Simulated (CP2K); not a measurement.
Crystal: TiSe2.

```
Se Ti
1.0
     3.53600    0.00000    0.00000
    -1.76800    3.06227    0.00000
     0.00000    0.00000    6.00400
Se Ti
2 1
Direct
  0.66667 0.33333 0.74480
  0.33333 0.66667 0.25520
  0.00000 0.00000 0.00000
```

Program: CP2K 2026.2. Alike in all runs: task band structure; no spin polarisation; cell as given; k mesh 9 × 9 × 5.

**Question.** Order these runs on this cell by their pressure, lowest first.
A. level LDA; potentials or basis GTH_POTENTIALS Se GTH-PADE-q6, Ti GTH-PADE-q12; TZVP-MOLOPT-PBE-GTH basis; smearing fermi-dirac 0.05 eV; EPS_DEFAULT 1.0E-9; NGRIDS 4; points a segment of the path (NPOINTS) 8; bands added on the path 6; CUTOFF of the grids 450 Ry
B. level PBEsol; potentials or basis POTENTIAL_UZH Se GTH-PBE-q6, Ti GTH-PBE-q12; TZVP-MOLOPT-PBE-GTH basis; smearing fermi-dirac 0.05 eV; EPS_DEFAULT 1.0E-9; NGRIDS 5; points a segment of the path (NPOINTS) 10; bands added on the path 4; CUTOFF of the grids 450 Ry
C. level r2SCAN; potentials or basis POTENTIAL_UZH Se GTH-SCAN-q6, Ti GTH-SCAN-q12; TZVP-MOLOPT-SCAN-GTH basis; smearing fermi-dirac 0.0259 eV; EPS_DEFAULT 1.0E-10; NGRIDS 5; points a segment of the path (NPOINTS) 6; bands added on the path 2; CUTOFF of the grids 675 Ry

**Answer.** A (-4.1 GPa), B (-0.9 GPa), C (0.9 GPa).

Caveats: the basis of atomic orbitals isn't converged, which shifts pressures, moduli and gaps; the potentials were made for another functional, which shifts forces and pressure (some runs); this functional lacks dispersion, which binds the layers, so the pressure and a relaxed spacing across them are unreliable (some runs).

Runs at the PBE level aren't shown here.

Wall-clock times with 3 atoms in the input: LDA band structure, 25 s; PBEsol band structure, 26 s; r2SCAN band structure, 68 s. They ran on 2 threads of Arm Neoverse V2. Launch command: `OMP_NUM_THREADS=2 cp2k.psmp -i tise2_bands.inp -o tise2_bands.out`. The times give a sense of scale, and aren't a controlled comparison. The hosts were shared with other jobs, which can slow a run.
